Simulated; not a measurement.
# CaH12Cl2O6 — electrostatic potentials at the O nuclei

Cell: a refined structure from the COD, its atoms then relaxed with PBE in this cell.

```cif
data_CaH12Cl2O6
_symmetry_space_group_name_H-M 'P321'
_symmetry_Int_Tables_number 150
_cell_length_a 7.8760
_cell_length_b 7.8760
_cell_length_c 3.9540
_cell_angle_alpha 90.000
_cell_angle_beta 90.000
_cell_angle_gamma 120.000
loop_
_atom_site_label
_atom_site_type_symbol
_atom_site_symmetry_multiplicity
_atom_site_Wyckoff_symbol
_atom_site_fract_x
_atom_site_fract_y
_atom_site_fract_z
Ca Ca 1 a 0.0000 0.0000 0.0000
H2 H 6 g 0.7654 0.1137 0.5182
H8 H 6 g 0.4359 0.1003 0.0992
Cl Cl 2 d 0.6667 0.3333 0.4030
O16 O 3 f 0.7852 0.0000 0.5000
O19 O 3 e 0.3110 0.0000 0.0000
```

One atom of each set is listed.

All values are calculated (DFT, PBE, plane waves and PAW, scalar-relativistic, 420 eV cutoff, Γ-centred 3×3×5 k-points, Fermi–Dirac smearing 0.02 eV), not measured.

The potential at a nucleus is that of all electrons and the other nuclei. A higher potential binds the core electrons more strongly, so differences between sites of one element are the initial-state part of core-level shifts.

**Question.** Rank the O sites by the potential at the nucleus, lowest first, and give each against the lowest.
A. O16: 2 H at 0.99 Å, angle 104°; also 2 Ca at 2.60 Å
B. O19: 2 H at 0.98 Å, angle 107°; also 1 Ca at 2.45 Å

**Answer.** B (0.00 V), A (0.43 V).

The run behind this (21 atoms in its input) needed 26 s of wall time on one thread of AMD EPYC 9R45 (Zen 5). Command: `dft run input.yaml --threads 1 --pin off --max-ram 3072MiB --backend cpu --events-out ev --progress --plain --runs-dir out`. The host was shared, and the program was a development build.
